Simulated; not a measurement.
Guessed and relaxed cells of InGaP₂

Recipe of this trial structure of InGaP₂: random cell by space group and Wyckoff sites (Immm, No. 71). Lengths were set from tabulated atomic sizes, so they are only a guess.

POSCAR.start

```
In Ga P
1.0
    -2.03633    2.97332    3.49504
     2.03633   -2.97332    3.49504
     2.03633    2.97332   -3.49504
In Ga P
1 1 2
Direct
  0.00000 0.50000 0.50000
  0.50000 0.50000 0.00000
  0.63674 0.13674 0.50000
  0.36326 0.86326 0.50000
```

Computed with DFT PBE, scalar-relativistic, plane waves, PAW. Cutoff 420 eV, Gaussian smearing, Γ-centred meshes. Cell and atoms relax first on a coarse mesh and then on a finer one. In between, the cell is made exact in the group found at 0.06 Å. In metals the finer mesh still leaves noise of several meV/atom or more. The steps can't lower the symmetry of their start. No spin polarisation.

POSCAR.end

```
In Ga P
1.0
    -2.35222    2.85674    3.96735
     2.35222   -2.85674    3.96735
     2.35222    2.85674   -3.96735
In Ga P
1 1 2
Cartesian
  2.3522 0.0000 0.0000
  0.0000 0.0000 3.9673
  0.0000 2.8567 1.0717
  2.3522 0.0000 2.8957
```

The symmetry stays Immm (No. 71). The volume per atom grows by 26.0 %, from 21.2 to 26.7 Å³. The shortest distance goes from 1.91 Å (P–P) to 2.14 Å (P–P). The energy falls by about 0.51 eV/atom (the start's value is from the coarse mesh).

```json
{"Volume per atom": "26.66 Å³", "Density": "3.84 g/cm³", "Formation energy": "+0.44 eV/atom", "Gap on the 14×14×14 mesh of the 4-atom cell": "0 eV (a metal)"}
```

Energies over the elements count from the elements' standard structures at the same level, with no fitted energy shifts. The references include black phosphorus. It can't be a ground state, since the elements alone are lower.

The last run used Gaussian smearing of 0.10 eV. The reference form of P is held partly by dispersion forces, which this level lacks. Symmetry constrained the relaxation, so the result can be a saddle point. In all, the 3 runs took 6.2 min on 1 thread of Intel(R) Xeon(R) Platinum 8488C (Sapphire Rapids), on a shared host. Another cell of InGaP2 relaxed alike, in R3m (a Materials Project cell), lies 0.75 eV/atom lower, so this cell isn't the stable form at this level.
